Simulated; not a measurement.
A plane-wave DFT run (scalar-relativistic PAW potentials unless the input names others): input and command.

```yaml
crystal:
  lattice:
    - [-0.0002002341, -2.7204868788, -2.7205107443]
    - [-2.7206381448, -0.0001724159, -2.7205385625]
    - [2.7161790633, 2.7161112518, -5.4364456276]
  atoms:
    - { symbol: Ga, position: [-0.0001161491, 0.0002928378, -8.86778e-05] }
    - { symbol: Ga, position: [0.5001939887, 0.4997763749, 0.4999157168] }
    - { symbol: P, position: [0.3748153045, 0.3752074594, 0.8750856566] }
    - { symbol: P, position: [0.8751068558, 0.8747233278, 0.3750873045] }
basis:
  ecutwfc: 420
kpoints:
  mp_grid: { grid: [6, 6, 6] }
hamiltonian:
  xc: pbe96
scf:
  occupations: { method: gaussian, width: 0.05 }
  max_iter: 60
output:
  forces: true
  eigenvalues: true
  stress: true
```

```bash
dft run input.yaml --threads 1 --pin off --max-ram 2560MiB --backend cpu --events-out ev --progress --plain --runs-dir out
```

**Question.** What will the program do with this input?

**Answer.** The program refuses it, because of an unknown functional (hamiltonian.xc: "pbesol" → "pbe96"). With the sound run's settings it is accepted.

Abridged log:
```
Error: YAML parse error: error: line 16 column 7: hamiltonian.xc: unknown variant `pbe96`, expected one of `lda`, `lda-pw`, `pw92`, `pbe`, `pbesol`, `rpbe`, `revpbe`, `blyp`, `pbe0`, `revpbe0`, `b3lyp`, `b3lyp5`, `hse06`, `wpbeh`, `hiss`, `lc_wpbe`, `cam_b3lyp`, `hf`, `r2scan`, `r2scanh`, `r2scan0`, `r2scan50`
  --> <input>:16:7
   |
14 |   mp_grid: { grid: [6, 6, 6] }
15 | hamiltonian:
16 |   xc: pbe96
   |       ^ hamiltonian.xc: unknown variant `pbe96`, expected one of `lda`, `lda-pw`, `pw92`, `pbe`, `pbesol`, `rpbe`, `revpbe`, `blyp`, `pbe0`, `revpbe0`, `b3lyp`, `b3lyp5`, `hse06`, `wpbeh`, `hiss`, `lc_wpbe`, `cam_b3lyp`, `hf`, `r2scan`, `r2scanh`, `r2scan0`, `r2scan50`
17 | scf:
18 |   occupations: { method: gaussian, width: 0.05 }
   |
```